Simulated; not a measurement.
A relaxation computed with an electronic-structure code, from input to last step.

```yaml
crystal:
  lattice:
    - [1.0e-10, 5.4944476069, -5.1427755738]
    - [4.7583312073, -2.7472238035, -5.1427755738]
    - [-4.7583312073, -2.7472238034, -5.1427755738]
  atoms:
    - { symbol: Al, position: [0.0002348709, 0.0002348709, 0.0002348709] }
    - { symbol: Al, position: [0.3335682043, 0.6669015376, 0.0002348709] }
    - { symbol: Al, position: [0.0002348709, 0.3335682043, 0.6669015376], spin: 0.25 }
    - { symbol: Al, position: [0.6669015376, 0.3335682043, 0.0002348709] }
    - { symbol: Al, position: [0.3335682043, 0.0002348709, 0.6669015376] }
    - { symbol: Al, position: [0.0002348709, 0.6669015376, 0.3335682043], spin: 0.25 }
    - { symbol: Al, position: [0.6669015376, 0.6669015376, 0.6669015376] }
    - { symbol: Al, position: [0.3335682043, 0.3335682043, 0.3335682043], spin: 0.25 }
    - { symbol: Al, position: [0.6669015376, 0.0002348709, 0.3335682043] }
    - { symbol: Ga, position: [0.9453540963, 0.2786874296, 0.2786874296], spin: 0.25 }
    - { symbol: Ga, position: [0.2786874296, 0.9453540963, 0.2786874296] }
    - { symbol: Ga, position: [0.9453540963, 0.612020763, 0.9453540963] }
    - { symbol: Ga, position: [0.612020763, 0.612020763, 0.2786874296] }
    - { symbol: Ga, position: [0.2786874296, 0.2786874296, 0.9453540963] }
    - { symbol: Ga, position: [0.9453540963, 0.9453540963, 0.612020763] }
    - { symbol: Ga, position: [0.612020763, 0.9453540963, 0.9453540963] }
    - { symbol: Ga, position: [0.2786874296, 0.612020763, 0.612020763] }
    - { symbol: Ga, position: [0.612020763, 0.2786874296, 0.612020763] }
    - { symbol: "N", position: [0.407223301, 0.0738899677, 0.407223301] }
    - { symbol: "N", position: [0.0738899677, 0.7405566343, 0.0738899677] }
    - { symbol: "N", position: [0.7405566343, 0.7405566343, 0.407223301] }
    - { symbol: "N", position: [0.407223301, 0.407223301, 0.0738899677] }
    - { symbol: "N", position: [0.0738899677, 0.0738899677, 0.7405566343] }
    - { symbol: "N", position: [0.7405566343, 0.0738899677, 0.0738899677] }
    - { symbol: "N", position: [0.407223301, 0.7405566343, 0.7405566343] }
    - { symbol: "N", position: [0.7405566343, 0.407223301, 0.7405566343] }
    - { symbol: "N", position: [0.123943284, 0.123943284, 0.123943284] }
    - { symbol: "N", position: [0.4572766173, 0.7906099507, 0.123943284] }
    - { symbol: "N", position: [0.123943284, 0.4572766173, 0.7906099507] }
    - { symbol: "N", position: [0.7906099507, 0.4572766173, 0.123943284] }
    - { symbol: "N", position: [0.4572766173, 0.123943284, 0.7906099507] }
    - { symbol: "N", position: [0.123943284, 0.7906099507, 0.4572766173] }
    - { symbol: "N", position: [0.7906099507, 0.7906099507, 0.7906099507] }
    - { symbol: "N", position: [0.4572766173, 0.4572766173, 0.4572766173] }
    - { symbol: "N", position: [0.7906099507, 0.123943284, 0.4572766173] }
  host:
    lattice:
      - [3.1722208049, 0.0, 0.0]
      - [-1.5861104024, 2.7472238034, 0.0]
      - [0.0, 0.0, 5.1427755738]
    atoms:
      - { symbol: Al, position: [0.0, 0.0, 0.9992953872] }
      - { symbol: Ga, position: [0.6666666667, 0.3333333333, 0.4972710445] }
      - { symbol: "N", position: [0.6666666667, 0.3333333333, 0.1116634303] }
      - { symbol: "N", position: [0.0, 0.0, 0.628170148] }
basis:
  ecutwfc: 420
  xc_grid: 2
kpoints:
  mp_grid: { grid: [2, 2, 2], shift: [0.5, 0.5, 0.5] }
hamiltonian:
  xc: pbe
scf:
  occupations: { method: gaussian, width: 0.01 }
output:
  forces: true
  stress: false
  eigenvalues: true
  populations: true
  charged_corrections:
    defect_position: [0.07388997, 0.4072233, 0.4072233]
    epsilon: [[9.3114, 0.0, 0.0], [0.0, 9.3114, 0.0], [0.0, 0.0, 10.5144]]
  write_density: true
  write_potential: true
  elf: true
  volumetric_format: npy
magnetization:
  spin_polarized: true
relax:
  adjacent_minimum: "off"
  f_tol: 0.025
  max_steps: 45
```

```bash
dft run input.yaml --threads 4 --pin off --max-ram 6144MiB --backend cpu --events-out ev --progress --plain --runs-dir out
```

Method: DFT PBE, scalar-relativistic, plane waves, PAW.

The cell holds a point defect: N vacancy (site c), neutral.

Of 4 frames 4 are shown, positions in Å and forces in eV/Å; the SCF threshold varies from step to step.

```xyz
35
Lattice="0.0000 5.4944 -5.1428 4.7583 -2.7472 -5.1428 -4.7583 -2.7472 -5.1428" Properties=species:S:1:pos:R:3:forces:R:3 pbc="T T T" step=1 free_energy_over_end_meV_per_atom=1.58
Al    0.0000    0.0000   -0.0036    0.0000   -0.1036   -0.0842
Al    3.1722    0.0000   -5.1464   -0.0254   -0.0146   -0.1039
Al   -1.5861   -2.7472   -5.1464    0.0396    0.0229   -0.1327
Al    1.5861    2.7472   -5.1464   -0.0897    0.0518   -0.0842
Al   -3.1722    0.0000   -5.1464    0.0254   -0.0146   -0.1039
Al    1.5861   -2.7472   -5.1464   -0.0396    0.0229   -0.1327
Al    0.0000    0.0000  -10.2892    0.0000    0.0293   -0.1039
Al    0.0000    0.0000   -5.1464    0.0000   -0.0457   -0.1327
Al   -1.5861    2.7472   -5.1464    0.0897    0.0518   -0.0842
Ga    0.0000    3.6630   -7.7282    0.0000    0.0000   -0.7054
Ga    3.1722   -1.8315   -7.7282    0.0841   -0.0458    0.0681
Ga   -1.5861    0.9157  -12.8710   -0.0818   -0.0499    0.0681
Ga    1.5861    0.9157   -7.7282    0.0023    0.0958    0.0681
Ga   -3.1722   -1.8315   -7.7282   -0.0841   -0.0458    0.0681
Ga    1.5861    0.9157  -12.8710    0.0818   -0.0499    0.0681
Ga    0.0000   -1.8315  -12.8710    0.0000    0.0000    0.0389
Ga    0.0000   -1.8315   -7.7282    0.0000    0.0000    0.2147
Ga   -1.5861    0.9157   -7.7282   -0.0023    0.0958    0.0681
N    -1.5861    0.9157   -4.5685    0.0150   -0.0977    0.0510
N     3.1722   -1.8315   -4.5685   -0.0921    0.0359    0.0510
N     1.5861    0.9157   -9.7113   -0.0771    0.0618    0.0510
N     1.5861    0.9157   -4.5685   -0.0150   -0.0977    0.0510
N    -3.1722   -1.8315   -4.5685    0.0921    0.0359    0.0510
N     0.0000    3.6630   -4.5685    0.0000    0.0000    0.0245
N     0.0000   -1.8315   -9.7113    0.0000    0.0000    0.0199
N    -1.5861    0.9157   -9.7113    0.0771    0.0618    0.0510
N     0.0000    0.0000   -1.9122    0.0000    0.2888    0.2264
N     3.1722    0.0000   -7.0550    0.0006    0.0004   -0.0176
N    -1.5861   -2.7472   -7.0550    0.0213    0.0123    0.0096
N     1.5861    2.7472   -7.0550    0.2501   -0.1444    0.2264
N    -3.1722    0.0000   -7.0550   -0.0006    0.0004   -0.0176
N     1.5861   -2.7472   -7.0550   -0.0213    0.0123    0.0096
N     0.0000    0.0000  -12.1978    0.0000   -0.0007   -0.0176
N     0.0000    0.0000   -7.0550    0.0000   -0.0246    0.0096
N    -1.5861    2.7472   -7.0550   -0.2501   -0.1444    0.2264
35
Lattice="0.0000 5.4944 -5.1428 4.7583 -2.7472 -5.1428 -4.7583 -2.7472 -5.1428" Properties=species:S:1:pos:R:3:forces:R:3 pbc="T T T" step=2 free_energy_over_end_meV_per_atom=0.61
Al    0.0000   -0.0020    0.0003    0.0000   -0.1344   -0.0984
Al    3.1712   -0.0006   -5.1482    0.0002    0.0001   -0.0343
Al   -1.5822   -2.7450   -5.1525   -0.0533   -0.0308   -0.1110
Al    1.5843    2.7482   -5.1424   -0.1164    0.0672   -0.0984
Al   -3.1712   -0.0006   -5.1482   -0.0002    0.0001   -0.0343
Al    1.5822   -2.7450   -5.1525    0.0533   -0.0308   -0.1110
Al    0.0000    0.0012  -10.2910    0.0000   -0.0003   -0.0343
Al    0.0000   -0.0045   -5.1525    0.0000    0.0615   -0.1110
Al   -1.5843    2.7482   -5.1424    0.1164    0.0672   -0.0984
Ga    0.0000    3.6630   -7.7789    0.0000    0.0000   -0.3177
Ga    3.1777   -1.8344   -7.7245    0.0557   -0.0299    0.0356
Ga   -1.5914    0.9125  -12.8673   -0.0537   -0.0333    0.0356
Ga    1.5863    0.9219   -7.7245    0.0020    0.0632    0.0356
Ga   -3.1777   -1.8344   -7.7245   -0.0557   -0.0299    0.0356
Ga    1.5914    0.9125  -12.8673    0.0537   -0.0333    0.0356
Ga    0.0000   -1.8315  -12.8654    0.0000    0.0000   -0.0091
Ga    0.0000   -1.8315   -7.7210    0.0000    0.0000    0.0967
Ga   -1.5863    0.9219   -7.7245   -0.0020    0.0632    0.0356
N    -1.5835    0.9119   -4.5660    0.0125   -0.0869    0.0198
N     3.1676   -1.8319   -4.5660   -0.0815    0.0327    0.0198
N     1.5841    0.9199   -9.7088   -0.0690    0.0543    0.0198
N     1.5835    0.9119   -4.5660   -0.0125   -0.0869    0.0198
N    -3.1676   -1.8319   -4.5660    0.0815    0.0327    0.0198
N     0.0000    3.6630   -4.5616    0.0000    0.0000    0.0462
N     0.0000   -1.8315   -9.7078    0.0000    0.0000   -0.0263
N    -1.5841    0.9199   -9.7088    0.0690    0.0543    0.0198
N     0.0000   -0.0062   -1.9073    0.0000    0.2620    0.1576
N     3.1710   -0.0007   -7.0560    0.0007    0.0004    0.0102
N    -1.5880   -2.7483   -7.0582    0.0292    0.0169    0.0353
N     1.5807    2.7503   -7.0500    0.2269   -0.1310    0.1576
N    -3.1710   -0.0007   -7.0560   -0.0007    0.0004    0.0102
N     1.5880   -2.7483   -7.0582   -0.0292    0.0169    0.0353
N     0.0000    0.0014  -12.1988    0.0000   -0.0008    0.0102
N     0.0000    0.0022   -7.0582    0.0000   -0.0337    0.0353
N    -1.5807    2.7503   -7.0500   -0.2269   -0.1310    0.1576
35
Lattice="0.0000 5.4944 -5.1428 4.7583 -2.7472 -5.1428 -4.7583 -2.7472 -5.1428" Properties=species:S:1:pos:R:3:forces:R:3 pbc="T T T" step=3 free_energy_over_end_meV_per_atom=0.05
Al    0.0000   -0.0085    0.0045    0.0000   -0.0138   -0.0706
Al    3.1707   -0.0008   -5.1485    0.0138    0.0080    0.0245
Al   -1.5897   -2.7493   -5.1677   -0.0251   -0.0145   -0.0108
Al    1.5788    2.7515   -5.1383   -0.0119    0.0069   -0.0706
Al   -3.1707   -0.0008   -5.1485   -0.0138    0.0080    0.0245
Al    1.5897   -2.7493   -5.1677    0.0251   -0.0145   -0.0108
Al    0.0000    0.0017  -10.2913    0.0000   -0.0159    0.0245
Al    0.0000    0.0041   -5.1677    0.0000    0.0290   -0.0108
Al   -1.5788    2.7515   -5.1383    0.0119    0.0069   -0.0706
Ga    0.0000    3.6630   -7.8193    0.0000    0.0000    0.0431
Ga    3.1843   -1.8352   -7.7208    0.0008   -0.0115   -0.0235
Ga   -1.5953    0.9071  -12.8636   -0.0104    0.0051   -0.0235
Ga    1.5890    0.9280   -7.7208   -0.0096    0.0064   -0.0235
Ga   -3.1843   -1.8352   -7.7208   -0.0008   -0.0115   -0.0235
Ga    1.5953    0.9071  -12.8636    0.0104    0.0051   -0.0235
Ga    0.0000   -1.8315  -12.8587    0.0000    0.0000    0.0283
Ga    0.0000   -1.8315   -7.7152    0.0000    0.0000   -0.0075
Ga   -1.5890    0.9280   -7.7208    0.0096    0.0064   -0.0235
N    -1.5812    0.9084   -4.5639    0.0302   -0.0348   -0.0002
N     3.1634   -1.8320   -4.5639   -0.0452   -0.0088   -0.0002
N     1.5822    0.9236   -9.7067   -0.0150    0.0436   -0.0002
N     1.5812    0.9084   -4.5639   -0.0302   -0.0348   -0.0002
N    -3.1634   -1.8320   -4.5639    0.0452   -0.0088   -0.0002
N     0.0000    3.6630   -4.5493    0.0000    0.0000   -0.0256
N     0.0000   -1.8315   -9.7067    0.0000    0.0000   -0.0250
N    -1.5822    0.9236   -9.7067    0.0150    0.0436   -0.0002
N     0.0000    0.0023   -1.8966    0.0000    0.0129    0.0672
N     3.1704   -0.0011   -7.0545   -0.0061   -0.0035    0.0001
N    -1.5902   -2.7496   -7.0657    0.0090    0.0052    0.0326
N     1.5881    2.7461   -7.0394    0.0112   -0.0065    0.0672
N    -3.1704   -0.0011   -7.0545    0.0061   -0.0035    0.0001
N     1.5902   -2.7496   -7.0657   -0.0090    0.0052    0.0326
N     0.0000    0.0021  -12.1973    0.0000    0.0071    0.0001
N     0.0000    0.0048   -7.0657    0.0000   -0.0104    0.0326
N    -1.5881    2.7461   -7.0394   -0.0112   -0.0065    0.0672
35
Lattice="0.0000 5.4944 -5.1428 4.7583 -2.7472 -5.1428 -4.7583 -2.7472 -5.1428" Properties=species:S:1:pos:R:3:forces:R:3 pbc="T T T" step=4 free_energy_over_end_meV_per_atom=0.00
Al    0.0000   -0.0083    0.0032    0.0000   -0.0077   -0.0021
Al    3.1702   -0.0012   -5.1481    0.0032    0.0019    0.0000
Al   -1.5892   -2.7490   -5.1696   -0.0015   -0.0009   -0.0007
Al    1.5790    2.7514   -5.1396   -0.0066    0.0038   -0.0021
Al   -3.1702   -0.0012   -5.1481   -0.0032    0.0019    0.0000
Al    1.5892   -2.7490   -5.1696    0.0015   -0.0009   -0.0007
Al    0.0000    0.0023  -10.2908    0.0000   -0.0038    0.0000
Al    0.0000    0.0036   -5.1696    0.0000    0.0018   -0.0007
Al   -1.5790    2.7514   -5.1396    0.0066    0.0038   -0.0021
Ga    0.0000    3.6630   -7.8125    0.0000    0.0000    0.0198
Ga    3.1848   -1.8366   -7.7219   -0.0044    0.0078   -0.0108
Ga   -1.5969    0.9074  -12.8646    0.0089   -0.0001   -0.0108
Ga    1.5880    0.9292   -7.7219    0.0045   -0.0077   -0.0108
Ga   -3.1848   -1.8366   -7.7219    0.0044    0.0078   -0.0108
Ga    1.5969    0.9074  -12.8646   -0.0089   -0.0001   -0.0108
Ga    0.0000   -1.8315  -12.8570    0.0000    0.0000    0.0004
Ga    0.0000   -1.8315   -7.7157    0.0000    0.0000   -0.0014
Ga   -1.5880    0.9292   -7.7219   -0.0045   -0.0077   -0.0108
N    -1.5791    0.9060   -4.5645   -0.0001   -0.0041    0.0115
N     3.1602   -1.8327   -4.5645   -0.0035    0.0021    0.0115
N     1.5812    0.9267   -9.7073   -0.0036    0.0020    0.0115
N     1.5791    0.9060   -4.5645    0.0001   -0.0041    0.0115
N    -3.1602   -1.8327   -4.5645    0.0035    0.0021    0.0115
N     0.0000    3.6630   -4.5512    0.0000    0.0000    0.0106
N     0.0000   -1.8315   -9.7083    0.0000    0.0000   -0.0048
N    -1.5812    0.9267   -9.7073    0.0036    0.0020    0.0115
N     0.0000    0.0044   -1.8920    0.0000    0.0025    0.0072
N     3.1691   -0.0018   -7.0548    0.0031    0.0018   -0.0049
N    -1.5898   -2.7494   -7.0655   -0.0039   -0.0022   -0.0089
N     1.5899    2.7450   -7.0348    0.0021   -0.0012    0.0072
N    -3.1691   -0.0018   -7.0548   -0.0031    0.0018   -0.0049
N     1.5898   -2.7494   -7.0655    0.0039   -0.0022   -0.0089
N     0.0000    0.0036  -12.1976    0.0000   -0.0036   -0.0049
N     0.0000    0.0043   -7.0655    0.0000    0.0045   -0.0089
N    -1.5899    2.7450   -7.0348   -0.0021   -0.0012    0.0072
```

It took 65 s on 4 threads of Arm Neoverse V2, on a shared host, peak memory 1.4 GiB.